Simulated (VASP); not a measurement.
**WO3 in VASP: convergence with empty bands**

Input of the first run (empty bands 1); the others differ in this setting and in those tied to it:

INCAR

```
SYSTEM = WO3
PREC = Accurate
ENCUT = 900
EDIFF = 1E-6
ISMEAR = 0
SIGMA = 0.02
LREAL = .FALSE.
LASPH = .TRUE.
NELM = 100
ALGO = Normal
ISIF = 2
LWAVE = .FALSE.
LCHARG = .FALSE.
METAGGA = R2SCAN
LMIXTAU = .TRUE.
NBANDS = 33
```

The input KPOINTS:

```
regular mesh
0
G
  4 4 5
  0 0 0
```

The input POSCAR:

```
WO3
1.0
    5.3031000000      0.0000000000      0.0000000000
    0.0000000000      5.3031000000      0.0000000000
    0.0000000000      0.0000000000      3.9348000000
W O
2 6
Direct
   -0.0019880000      0.4987830000      0.0657080000
    0.5014150000      0.0037640000      0.9317080000
   -0.0013940000      0.4999280000      0.5057010000
    0.5012540000     -0.0007560000      0.4953980000
    0.2453290000      0.2481120000      0.0059470000
    0.7518680000      0.2508260000     -0.0016250000
    0.7510330000      0.7564910000      0.0003370000
    0.2465420000      0.7498070000     -0.0042000000
```

Potentials or basis: VASP PAW PBE potentials, release 64 (W_sv, O_h).

The run is started by

```sh
$ cat potpaw_PBE.64/W_sv/POTCAR potpaw_PBE.64/O_h/POTCAR > POTCAR
$ mpirun -np 1 vasp_std > vasp.out
```

The cell isn't the ideal one: atoms moved at random, drawn with an rms of 0.02 Å.

Hardware: 1 thread of Intel(R) Xeon(R) Platinum 8375C CPU @ 2.90GHz (Ice Lake), with other jobs on the host.

```csv
empty bands,"energy less the tightest run, at zero smearing (meV/atom)",SCF cycles,CPU time (s),peak memory (GiB)
1,0.00,22,1500,0.52
2,0.00,20,1700,0.52
3,0.00,20,2400,0.53
4,0.00,20,1700,0.54
```

Against the tightest run, the energy stays within 1 meV/atom from 1 on. The tightest run that finished is the yardstick and may itself not be fully converged.

Caveat, for the tightest run too: the cell was measured hot, at 1200 K.
